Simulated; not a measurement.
# SrMn2P2 (P-3m1): a series of runs, part 2 of 2

## (3) Relaxation of cell and atoms, RPBE+D4, collinear spin, ferromagnetic start

Contents of input.yaml:

```yaml
crystal:
  lattice:
    - [3.8517263772, 0.0, 0.0]
    - [-1.9258631886, 3.3356928911, 0.0]
    - [0.0, 0.0, 7.125747]
  atoms:
    - { symbol: Sr, position: [0.0, 0.0, 0.0] }
    - { symbol: Mn, position: [0.3333333333, 0.6666666667, 0.612226], spin: 4.0 }
    - { symbol: Mn, position: [0.6666666667, 0.3333333333, 0.387774], spin: 4.0 }
    - { symbol: P, position: [0.3333333333, 0.6666666667, 0.294059] }
    - { symbol: P, position: [0.6666666667, 0.3333333333, 0.705941] }
hamiltonian:
  xc: rpbe
  pseudopotentials: { kind: paw }
  dispersion: d4
magnetization:
  spin_polarized: true
kpoints:
  mp_grid: { grid: [8, 8, 4] }
scf:
  occupations: { method: fermi_dirac, width: 0.05 }
output:
  forces: true
  stress: true
  write_density: true
  write_potential: true
  elf: true
  volumetric_format: npy
relax:
  f_tol: 0.01
  max_steps: 40
  cell: { stress_tol: 0.05 }
```

Potentials or basis: built-in PAW.

Run with:

```console
dft run input.yaml --threads 2 --pin off --max-ram 5120MiB --backend cpu --events-out ev --progress --plain --runs-dir out
```

The program printed:

```text
Warning: RAYON_NUM_THREADS=2 ignored (pool sized by the plan → 2); use --threads N
Engine: dft, aarch64-unknown-linux-gnu
Pseudopotentials: kind: paw
Pseudopotential: Sr, paw, valence charge 10, recommended cutoff 420 eV (normal), Sr.paw
Pseudopotential: Mn, paw, valence charge 15, recommended cutoff 420 eV (normal), Mn.paw
Pseudopotential: P, paw, valence charge 5, recommended cutoff 420 eV (normal), P.paw
Functional definition: RPBE
  parameter kappa = 0.804
  parameter beta = 0.06672455060314922
  exchange = rpbe_x(kappa = kappa, mu = beta*pi^2/3)
  correlation = pbe_c(beta = beta)
Crystal: 5 atoms, lattice volume = 91.553 Å³
Basis set: ecut = 420 eV, 1811 PW (Γ), exchange–correlation on 54×54×96 points (8 copies of the dense FFT grid, shifted against one another)
Bands: 35, of which v1, the nominal top of the filled ones, is band 25 counted from 1 (24 counted from 0)
Symmetry: 12 space group operations
Space group: P-3m1 (ITA 164), of the structure as read, at distance tolerance 4.5e-5 Å
[... 144 lines left out ...]
       -0.009963       0.000000       0.000000
        0.000000      -0.009963       0.000000
        0.000000      -0.000000      -0.027421
  P = ⅓ Tr σ = -0.0158 GPa (-0.158 kbar)
--- Band table (eV; the first three rows and the last of 70) ---
  k-point 0 ↑: bands = ["-68.7039", "-68.6765", "-37.4891", "-37.4891", "-37.4188", "-37.4188", "-37.2896", "-37.2193", "-23.3654", "-5.6177", "-5.2659", "-5.2659", "-0.4530", "1.0253", "6.4836", "7.4847", "7.4847", "7.5514", "7.8198", "7.8198", "9.6126", "9.6126", "10.2427", "10.7640", "10.7640", "12.9413", "13.0470", "13.0470", "13.8072", "14.3074", "14.3074", "15.5125", "15.7748", "15.7748", "16.1501"]
  k-point 1 ↑: bands = ["-68.7039", "-68.6765", "-37.4891", "-37.4891", "-37.4188", "-37.4188", "-37.2896", "-37.2193", "-23.3654", "-5.6238", "-5.2659", "-5.2659", "-0.3029", "0.8235", "6.5553", "7.4554", "7.4554", "7.6458", "7.8515", "7.8515", "9.6454", "9.6454", "10.2416", "10.7299", "10.7299", "12.1544", "13.1128", "13.1128", "13.9810", "13.9810", "14.7375", "15.7926", "15.8237", "15.8237", "16.2066"]
  k-point 2 ↑: bands = ["-68.7039", "-68.6765", "-37.4891", "-37.4891", "-37.4188", "-37.4188", "-37.2896", "-37.2193", "-23.3654", "-5.6298", "-5.2659", "-5.2659", "-0.0732", "0.5445", "6.6185", "7.4301", "7.4301", "7.7564", "7.8792", "7.8792", "9.6795", "9.6795", "10.2439", "10.6952", "10.6952", "11.6946", "13.2265", "13.2265", "13.6760", "13.6760", "15.3464", "15.8094", "15.8094", "15.8478", "16.4536"]
  k-point 34 ↓: bands = ["-66.4530", "-66.4489", "-35.2744", "-35.2688", "-35.2058", "-35.1336", "-35.1229", "-35.1014", "-23.3077", "-5.7365", "-5.5742", "-5.4179", "1.0884", "1.3256", "6.9176", "7.0536", "7.8654", "7.9317", "8.5904", "8.6927", "10.3491", "10.8557", "11.2176", "11.3195", "12.0095", "12.5057", "12.5865", "13.1798", "13.3900", "14.2009", "15.0581", "15.7117", "17.6975", "17.8633", "18.5468"]
--- Relaxed structure (4 steps of the walk, 4 accepted, 1 SCFs on fresh bases) ---
  F+E_penalty+E_count = -12881.92824966 eV   max|allowed force component| = 3.941e-3 eV/Å   (the final SCF, on the basis selected at the relaxed cell)
  cell:  # Å, volume = 88.4314 Å³
    - [3.7900617425790046, 0.0, 0.0]
    - [-1.8950308712895023, 3.282289750984936, -2.8507944991368975e-33]
    - [0.0, -6.08990126282212e-33, 7.10858624910391]
  atoms:
    - { symbol: Sr, position: [-1.9544839635267995e-36, 1.924567605859921e-36, 3.0430554789147143e-21] }
    - { symbol: Mn, position: [0.3333333333333333, 0.6666666666666666, 0.6106431833696009] }
    - { symbol: Mn, position: [0.6666666666666666, 0.3333333333333333, 0.38935681663039917] }
    - { symbol: P, position: [0.3333333333333333, 0.6666666666666666, 0.2930063703863127] }
    - { symbol: P, position: [0.6666666666666666, 0.3333333333333333, 0.7069936296136873] }
```

rho_z.tsv:

```text
# z_ang	rho[e/angstrom^3]	rho_spin[e/angstrom^3]
# format = dft-planar-average/11
# lattice	3.790061743	0.000000000	0.000000000
# lattice	-1.895030871	3.282289751	-0.000000000
# lattice	0.000000000	-0.000000000	7.108586249
# sites	5
# site	38	-0.000000000	0.000000000	0.000000000
# site	25	-0.000000000	2.188193167	4.340809736
# site	25	1.895030871	1.094096584	2.767776513
# site	15	-0.000000000	2.188193167	2.082861055
# site	15	1.895030871	1.094096584	5.025725194
0.000000	5.218890e-1	2.297345e-3
0.148096	5.166811e-1	2.130275e-3
0.296191	4.895578e-1	1.715019e-3
0.444287	4.259719e-1	1.214812e-3
0.592382	3.364872e-1	7.436619e-4
0.740478	2.519742e-1	3.017345e-4
[... 40 lines left out ...]
6.812395	4.895578e-1	1.715019e-3
6.960491	5.166811e-1	2.130275e-3
```

Wall time 50 s (2 threads of Arm Neoverse V1, shared host); peak memory 0.48 GiB.

What came out:

* Free energy: -12881.9282 eV
* Relaxed volume: 17.69 Å³/atom
* Relaxed cell: a = 3.790 Å, b = 3.790 Å, c = 7.109 Å, α = 90.00°, β = 90.00°, γ = 120.00°
* Space group after relaxing (to 0.05 Å): P-3m1 (No. 164)
* Energy gained by relaxing: 5.8 meV/atom
* Ionic steps: 5
* Pressure after relaxing: 0.0 GPa
* Largest force after relaxing: 0.004 eV/Å
* Band gap on the k mesh: none (metal or under the smearing width)
* Net moment: 4.06 μB per cell
* Absolute moment: 4.61 μB per cell
* Site moments: Sr +0.00; Mn +1.94; P -0.08 μB

Forces in eV/Å, atoms in the order of the input:
```
Sr   0.000  0.000  0.000
Mn   0.000  0.000 -0.004
Mn   0.000  0.000  0.004
P    0.000  0.000  0.001
P    0.000  0.000 -0.001
```

The path:
```csv
step,energy change (eV),largest force (eV/Å),volume (Å³)
1,0.0000,0.0518,91.55
2,-0.0212,0.1635,89.04
3,-0.0294,0.0175,88.31
4,-0.0295,0.0039,88.43
5,-0.0289,0.0039,88.43
```

Final structure:
```yaml
crystal:
  lattice:
    - [3.79006, 0.00000, 0.00000]
    - [-1.89503, 3.28229, 0.00000]
    - [0.00000, 0.00000, 7.10859]
  atoms:
    - { symbol: Sr, position: [0.00000, 0.00000, 0.00000] }
    - { symbol: Mn, position: [0.33333, 0.66667, 0.61064] }
    - { symbol: Mn, position: [0.66667, 0.33333, 0.38936] }
    - { symbol: P, position: [0.33333, 0.66667, 0.29301] }
    - { symbol: P, position: [0.66667, 0.33333, 0.70699] }
```

Levels at points of the mesh, in eV from the Fermi level:
Spin up:
```csv
k point,band 24,band 25,band 26,band 27,band 28,band 29,band 30,band 31
"(0.00, 0.00, 0.00)",-0.79,-0.79,1.38,1.49,1.49,2.25,2.75,2.75
"(0.00, 0.00, -0.50)",-0.86,-0.86,0.14,1.67,1.67,2.12,2.12,3.79
"(0.00, -0.50, 0.00)",-1.42,-0.96,-0.84,-0.77,-0.76,0.10,1.56,3.05
"(0.00, -0.50, -0.50)",-1.70,-0.95,-0.93,-0.88,-0.53,0.83,2.01,2.03
```
Spin down:
| k point | band 19 | band 20 | band 21 | band 22 | band 23 | band 24 | band 25 | band 26 | band 27 | band 28 |
| --- | --- | --- | --- | --- | --- | --- | --- | --- | --- | --- |
| (0.00, 0.00, 0.00) | -2.91 | -2.91 | -0.65 | -0.65 | 0.63 | 0.91 | 0.91 | 1.69 | 2.63 | 2.63 |
| (0.00, 0.00, -0.50) | -2.80 | -2.80 | -0.52 | -0.52 | 0.75 | 0.75 | 0.83 | 0.89 | 2.29 | 2.29 |
| (0.00, -0.50, 0.00) | -2.71 | -2.37 | -1.20 | -0.88 | -0.33 | 0.33 | 0.41 | 0.81 | 1.05 | 1.08 |
| (0.00, -0.50, -0.50) | -2.67 | -2.59 | -0.97 | -0.75 | -0.45 | -0.07 | 0.71 | 0.82 | 1.07 | 1.18 |

Caveat: the plane-wave basis is chosen anew once the cell has moved, so the energies of steps on either side of that aren't comparable; only a ferromagnetic start was run, and an antiferromagnetic order may lie lower in energy; pairwise dispersion overbinds metals, which lowers pressure and volume; the PAW data sets come from PBE, with cores solved anew for the run's functional, which leaves a small shift of forces and pressure.

## (4) Single point, PBE, collinear spin, ferromagnetic start

Changes to input.yaml since step 3:

```diff
@@ -12,5 +12,4 @@
 hamiltonian:
-  xc: rpbe
+  xc: pbe
   pseudopotentials: { kind: paw }
-  dispersion: d4
 magnetization:
@@ -21,2 +20,4 @@
   occupations: { method: fermi_dirac, width: 0.05 }
+basis:
+  ecutwfc: "350 eV"
 output:
@@ -24,9 +25,2 @@
   stress: true
-  write_density: true
-  write_potential: true
-  elf: true
-  volumetric_format: npy
-relax:
-  f_tol: 0.01
-  max_steps: 40
-  cell: { stress_tol: 0.05 }
+  eigenvalues: true
```

Run with:

```console
dft run input.yaml --threads 2 --pin off --max-ram 5120MiB --backend cpu --events-out ev --progress --plain --runs-dir out
```

It took 9.9 s on 2 threads of Arm Neoverse V1, shared host; peak memory 0.41 GiB.

It converged, with:

- Free energy: -12856.4395 eV
- Pressure: -0.3 GPa
- Largest force: 0.064 eV/Å
- Band gap on the k mesh: none (metal or under the smearing width)
- Net moment: 4.19 μB per cell
- Absolute moment: 4.75 μB per cell
- Site moments: Sr +0.00; Mn +2.00; P -0.09 μB

Forces on the atoms (eV/Å):
```
Sr   0.000  0.000  0.000
Mn   0.000  0.000 -0.064
Mn   0.000  0.000  0.064
P    0.000  0.000 -0.008
P    0.000  0.000  0.008
```

Levels at points of the mesh, in eV from the Fermi level:
Spin up:
| k point | band 23 | band 24 | band 25 | band 26 | band 27 | band 28 | band 29 | band 30 | band 31 | band 32 |
| --- | --- | --- | --- | --- | --- | --- | --- | --- | --- | --- |
| (0.00, 0.00, 0.00) | -1.36 | -0.81 | -0.81 | 1.38 | 1.38 | 1.44 | 2.23 | 2.62 | 2.62 | 3.65 |
| (0.00, 0.00, -0.50) | -1.35 | -0.88 | -0.88 | 0.21 | 1.61 | 1.61 | 1.95 | 1.95 | 3.59 | 4.06 |
| (0.00, -0.50, 0.00) | -1.92 | -1.39 | -0.97 | -0.87 | -0.79 | -0.70 | 0.05 | 1.45 | 2.99 | 4.70 |
| (0.00, -0.50, -0.50) | -1.82 | -1.63 | -0.97 | -0.95 | -0.91 | -0.51 | 0.87 | 1.87 | 1.99 | 4.17 |
Spin down:
```csv
k point,band 21,band 22,band 23,band 24,band 25,band 26
"(0.00, 0.00, 0.00)",-0.56,-0.56,0.55,0.92,0.92,1.73
"(0.00, 0.00, -0.50)",-0.42,-0.42,0.76,0.76,0.76,0.95
"(0.00, -0.50, 0.00)",-1.08,-0.78,-0.26,0.35,0.41,0.81
"(0.00, -0.50, -0.50)",-0.87,-0.64,-0.38,-0.05,0.71,0.80
```

Caveat: the pressure holds a Pulay correction of +0.8 GPa for the finite cutoff; only a ferromagnetic start was run, and an antiferromagnetic order may lie lower in energy; the cutoff lies under the one recommended for these potentials.

## (5) Summary

```tsv
task	level	cell	cutoff (eV)	gap on the mesh (eV)	pressure (GPa)	moment (μB)	relaxed volume (Å³/atom)
relaxation of cell and atoms	PBE+D4	relaxed	420	-	0.0	3.84	17.62
relaxation of cell and atoms	RPBE+D4	relaxed	420	none	0.0	4.06	17.69
single point	PBE	as given	350	none	-0.3	4.19	-
```

Alike in all rows: potentials or basis built-in PAW; spin collinear, ferromagnetic start; k mesh 8 × 8 × 4; smearing fermi-dirac 0.05 eV.

Caveats: only a ferromagnetic start was run, and an antiferromagnetic order may lie lower in energy; the plane-wave basis is chosen anew once the cell has moved, so the energies of steps on either side of that aren't comparable (some runs); pairwise dispersion overbinds metals, which lowers pressure and volume (some runs); the PAW data sets come from PBE, with cores solved anew for the run's functional, which leaves a small shift of forces and pressure (some runs); the cutoff lies under the one recommended for these potentials (some runs).

Total energies depend on the potentials used, so only differences within one code and one set of settings carry meaning.

## (6) How close it comes

Step 4. Measured gap of SrMn2P2: 0.124 eV (from transport; “First-order transitions at the Neel temperatures of trigonal SrMn2P2 and CaMn2P2 single crystals containing corrugated-honeycomb Mn sublattices”, 2021, arxiv:2105.02394). This calculation gives 0.00 eV (-0.12 eV). Spin-orbit coupling on Sr is left out. The value is that of PBE on a finite k mesh, which can miss the band edges, without temperature or zero-point motion. Semilocal functionals fall short of measured gaps as a rule. The run's magnetic order (collinear spin, ferromagnetic start) needn't be the measured crystal's. The cell is a database's relaxed one, not the measured one, which moves gaps too.
